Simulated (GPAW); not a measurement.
The system is Fe.

```
Fe
1.0
    -1.44300    1.44300    1.44300
     1.44300   -1.44300    1.44300
     1.44300    1.44300   -1.44300
Fe
1
Direct
  0.00000 0.00000 0.00000
```

| Item | Value |
| --- | --- |
| Program | GPAW 26.7.0 |
| Task | relaxation of cell and atoms |
| Functional | PBE |
| Dispersion | D4 |
| Potentials or basis | GPAW PAW data sets (gpaw-data 1.2.1) |
| Cutoff | 600 eV |
| Basis | pw |
| k mesh | 13 × 13 × 13 |
| Occupations | fermi-dirac, width 0.05 eV |
| Spin | collinear spin, ferromagnetic start |
| Starting moments | [3.0] μB |

At the start: pressure -12.3 GPa; volume 12.02 Å³/atom.

Problem. Where does the relaxation end?

Solution. Over 4 steps the energy falls by 36.3 meV/atom and the volume is 11.17 Å³/atom (-7.1 %); space group Im-3m (No. 229, to 0.05 Å); moment 2.10 μB per cell.

The path:
```tsv
step	energy change (eV)	largest force (eV/Å)	pressure (GPa)	volume (Å³)
1	0.0000	0.0000	-12.26	12.02
2	-0.0280	0.0000	-6.71	11.55
3	-0.0355	0.0000	2.07	11.06
4	-0.0363	0.0000	-0.13	11.17
```

Final structure:
```xyz
1
Lattice="-1.4082 1.4082 1.4082 1.4082 -1.4082 1.4082 1.4082 1.4082 -1.4082" Properties=species:S:1:pos:R:3 pbc="T T T"
Fe    0.0000    0.0000    0.0000
```

Caveat: each step starts from the last one's moments, so a moment once lost doesn't come back; the real-space grid changes only in steps as the cell moves; pairwise dispersion overbinds metals, which lowers pressure and volume.

The PBE+D4 cell relaxation behind this took 80 s of wall time on one thread of Arm Neoverse V1. The host was shared with other jobs.
